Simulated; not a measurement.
A sound run on MnRh (P4/mmm), start Mn1↑ Mn2↓ (DFT, PBE, all-electron LAPW, scalar-relativistic):

```yaml
crystal:
  lattice:
    - [0.0, 2.7789296501, 3.56]
    - [2.7789296501, 0.0, 0.0]
    - [0.0, 2.7789296501, -3.56]
  atoms:
    - { symbol: Mn, position: [0.0, 0.0, 0.0], spin: 4.0 }
    - { symbol: Mn, position: [0.5, 0.0, 0.5], spin: -4.0 }
    - { symbol: Rh, position: [0.5, 0.5, 0.0] }
    - { symbol: Rh, position: [0.0, 0.5, 0.5] }
magnetization:
  spin_polarized: true
kpoints:
  mp_grid: { grid: [7, 11, 7] }
scf:
  occupations: { method: fermi_dirac, width: 0.05 }
  lower_state_search: "off"
hamiltonian:
  xc: pbe
  pseudopotentials: { kind: all_electron, lapw: { basis_error: 0.001 } }
output:
  forces: true
  stress: true
  eigenvalues: true
  populations: true
```

It converged in 17 iterations. Site moments (μB): Mn1 3.33, Mn2 -3.33, Rh3 0.00, Rh4 0.00. Cell moment 0.00 μB. Pressure -1.05 GPa.

The input is then changed, output keys apart:

```diff
-  mp_grid: { grid: [7, 11, 7] }
+  mp_grid: { grid: [4, 6, 4] }
-  xc: pbe
+  xc: pbesol
```

**Question.** What does the program do with it?

**Answer.** Self-consistency was reached. Free energy -323242.7784 eV against -323431.4982 eV (not comparable, since the functional, the files or the filling changed), cell moment 0.00 μB, pressure -10.56 GPa. These settings were drawn wide on purpose, so the numbers show their effect and aren't offered as converged values.
```
Mn: projections on atomic orbitals take those of the free atom 1s2 2s2 2p6 3s2 3p6 3d5 4s2, of charge +0.00 (hamiltonian.pseudopotentials.projection_atoms)
Rh: projections on atomic orbitals take those of the free atom 1s2 2s2 2p6 3s2 3p6 3d10 4s2 4p6 4d8 5s1, of charge +0.00 (hamiltonian.pseudopotentials.projection_atoms)
LAPW: plane waves up to 8.470 Å⁻¹, error target 1.0e-3 eV per atom; small_component_spin mean_spin; Mn in spheres of 1.299 Å, 15 of its electrons in bands, Dirac shells []; Rh in spheres of 1.352 Å, 27 of its electrons in bands, Dirac shells [] (how accurate: hamiltonian.pseudopotentials.lapw.basis_error, Limitations)
Engine: dft
Pseudopotentials: kind: all_electron
Pseudopotential: Mn, LAPW, valence charge 15, lapw/all_electron/scalar/gaussian/Mn, Koelling and Harmon's equation, gaussian nucleus
Pseudopotential: Rh, LAPW, valence charge 27, lapw/all_electron/scalar/gaussian/Rh, Koelling and Harmon's equation, gaussian nucleus
Functional definition: PBEsol
  exchange = pbesol_x
  correlation = pbesol_c
Crystal: 4 atoms, lattice volume = 54.984 Å³
Basis set: ecut = 273.30675674747175 eV, 569 PW (Γ), exchange–correlation at level 2
Bands: 56, of which v1, the nominal top of the filled ones, is band 42 counted from 1 (41 counted from 0)
Symmetry: 8 space group operations
Space group: Cmmm (ITA 65), of the structure as read, at distance tolerance 3.8e-5 Å
[...]
       -0.000000       0.000000     -11.538198
  P = ⅓ Tr σ = -10.5563 GPa (-105.563 kbar)
--- Band table (eV; the first three rows and the last of 56) ---
  k-point 0 ↑: bands = ["-276.5395", "-276.5395", "-276.5172", "-276.5172", "-276.5164", "-276.5164", "-276.5131", "-276.5131", "-276.4929", "-276.4929", "-60.6196", "-58.2948", "-58.2680", "-57.1854", "-29.5400", "-29.4560", "-29.3820", "-26.4630", "-26.3567", "-26.2493", "-26.1102", "-26.0897", "-26.0290", "-25.9553", "-25.9259", "-25.9153", "12.1573", "14.5653", "14.8596", "15.1585", "15.2546", …
  k-point 1 ↑: bands = ["-276.5395", "-276.5395", "-276.5172", "-276.5172", "-276.5164", "-276.5164", "-276.5131", "-276.5131", "-276.4929", "-276.4929", "-60.6194", "-58.2908", "-58.2718", "-57.1859", "-29.5373", "-29.4522", "-29.3816", "-26.4185", "-26.3285", "-26.2342", "-26.1200", "-26.0972", "-26.0330", "-26.0144", "-25.9367", "-25.9252", "12.7241", "14.7589", "15.1313", "15.2760", "15.5718", …
  k-point 2 ↑: bands = ["-276.5395", "-276.5395", "-276.5172", "-276.5172", "-276.5164", "-276.5164", "-276.5131", "-276.5131", "-276.4929", "-276.4929", "-60.6192", "-58.2819", "-58.2805", "-57.1865", "-29.5348", "-29.4481", "-29.3811", "-26.3872", "-26.2189", "-26.1985", "-26.1889", "-26.1318", "-26.0798", "-26.0406", "-25.9394", "-25.9361", "13.9153", "14.2769", "15.3698", "15.9025", "16.1103", …
  k-point 27 ↓: bands = ["-276.5395", "-276.5395", "-276.5172", "-276.5172", "-276.5164", "-276.5164", "-276.5131", "-276.5131", "-276.4929", "-276.4929", "-60.6068", "-58.2680", "-58.2439", "-57.1742", "-29.5238", "-29.5147", "-29.4367", "-26.4198", "-26.4154", "-26.3782", "-26.2459", "-26.1497", "-26.0725", "-26.0326", "-26.0063", "-25.9406", "14.4695", "14.6357", "15.0473", "15.2276", "15.5090" …
--- Löwdin populations: 4 sites ---
  site symbol       q [e]    m [muB]
     0     Mn     24.4889     3.3612
     1     Mn     24.4889    -3.3612
     2     Rh     45.2369     0.0000
     3     Rh     45.2369     0.0000
  spilling = 0.003917 (of n_electrons = 140.000000)
```

Run times: of two timed runs behind this (inputs of 4 atoms), the shorter took 21 s of wall time and the longer 64 s, on 2 threads of Arm Neoverse V2. Launch command: `dft run input.yaml --threads 2 --pin off --max-ram 6144MiB --backend cpu --events-out ev --progress --plain --runs-dir out`. The hosts were shared with other jobs. The program was a development build.
